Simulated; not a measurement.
**KMgH3: do energies and stresses tell the same story?**

Theory: DFT PBE, scalar-relativistic, plane waves, PAW.

Settings: cutoff 420 eV, Γ-centred mesh 8×8×8 on the computed 5-atom cell, Gaussian smearing of 0.02 eV; no spin polarisation.

Relaxed cell: Pm-3m, a = 4.025 Å, b = 4.025 Å, c = 4.025 Å, α = 90.00°, β = 90.00°, γ = 90.00°, 5 atoms in the primitive cell. Whether it is the stable form of this composition wasn't checked.

Energies at zero smearing and pressures from the stress tensor, at volumes with shape and atoms relaxed:
```json
{"V (Å³/atom)": "11.477", "E − E(first) (meV/atom)": "0.00", "P (GPa)": "5.55"}
{"V (Å³/atom)": "11.868", "E − E(first) (meV/atom)": "-11.41", "P (GPa)": "3.84"}
{"V (Å³/atom)": "12.259", "E − E(first) (meV/atom)": "-18.94", "P (GPa)": "2.36"}
{"V (Å³/atom)": "12.650", "E − E(first) (meV/atom)": "-23.10", "P (GPa)": "1.08"}
{"V (Å³/atom)": "13.042", "E − E(first) (meV/atom)": "-24.34", "P (GPa)": "-0.04"}
{"V (Å³/atom)": "13.433", "E − E(first) (meV/atom)": "-23.04", "P (GPa)": "-1.00"}
{"V (Å³/atom)": "13.824", "E − E(first) (meV/atom)": "-19.54", "P (GPa)": "-1.85"}
{"V (Å³/atom)": "14.346", "E − E(first) (meV/atom)": "-11.92", "P (GPa)": "-2.80"}
```

Check P = −dE/dV between neighbouring volumes, and get the bulk modulus from the pressures alone.

With 1 eV/Å³ = 160.2 GPa:
```tsv
middle V (Å³/atom)	−ΔE/ΔV (GPa)	mean P (GPa)
11.672	4.673	4.692
12.063	3.083	3.099
12.455	1.705	1.719
12.846	0.507	0.521
13.237	-0.533	-0.519
13.628	-1.433	-1.425
14.085	-2.340	-2.326
```

The two differ by 0.02 GPa at most. The mean of two end pressures misses the average over a step by about ΔV² P″/12, up to 0.02 GPa here; with that taken off 0.00 GPa remains. Around V = 13.042 Å³/atom, the two neighbours give B = −V ΔP/ΔV = 13.042 × 2.08 / 0.782 = 34.7 GPa, against B0 = 34.7 GPa from the Birch–Murnaghan fit of the energies.

Wall times with 5 atoms in the input, where recorded: PBE cell relaxation, 1.2 s on 4 threads of Intel Xeon Platinum 8488C (Sapphire Rapids); PBE single point (8 runs), 3.3 to 73 s each on one thread (processor not recorded). Launch command of the longest: `dft run input.yaml --threads 1 --pin off --max-ram 2560MiB --backend cpu --events-out ev --progress --plain --runs-dir out`. Each time covers all that its run computed. Some hosts were shared, and the program was a development build.
